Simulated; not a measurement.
## InP: the gap against volume

InP, P6_3mc, a = 4.170 Å, c = 6.844 Å. This isn't the usual stable structure of the compound. The program: r2SCAN, PAW, 500 eV, Γ-centred 6×6×4 mesh on 4 atoms, Gaussian smearing 0.02 eV; no spin polarisation. Shape and atoms are relaxed at each volume; x = ln(V/V0) with V0 = 25.771 Å³/atom. The gap is read at the mesh points alone.

```
      x gap y (eV)
-0.0619       1.458
-0.0305       1.280
 0.0000       1.096
 0.0296       0.917
 0.0583           ?
```

Task: Fit a straight line to the other rows, give the volume deformation potential of the gap and its pressure coefficient, and predict the missing gap. B0 = 68.1 GPa.

Result: Means x = -0.01570, y = 1.1878; Σ(Δx)² = 0.004652, ΣΔxΔy = -0.02756; the slope is their ratio. y = 1.095 − 5.923 x. The slope is the deformation potential a = dE_g/d ln V = -5.92 eV, and dE_g/dP = −a/B0 = 87.0 meV/GPa. At x = 0.0583 the fit asked for gives 0.750 eV. The run gave 0.752 eV, so the fit is 0.002 eV too low, within the rms miss on the fitted rows (0.003 eV). The form still works here, 31 % of the fitted range beyond its end.

Semilocal functionals give gaps under the measured ones; changes of the gap mostly carry over better.

Wall times with 4 atoms in the input, where recorded: r2SCAN fixed-volume relaxation (4 runs), 52 to 81 s each on one thread of AMD EPYC 7571; r2SCAN cell relaxation, 93 s on one thread of Intel Xeon at 2.5 GHz (Skylake/Cascade Lake). The times give a sense of scale, and aren't a controlled comparison. The hosts were shared, so the times are rough. The program was a development build.
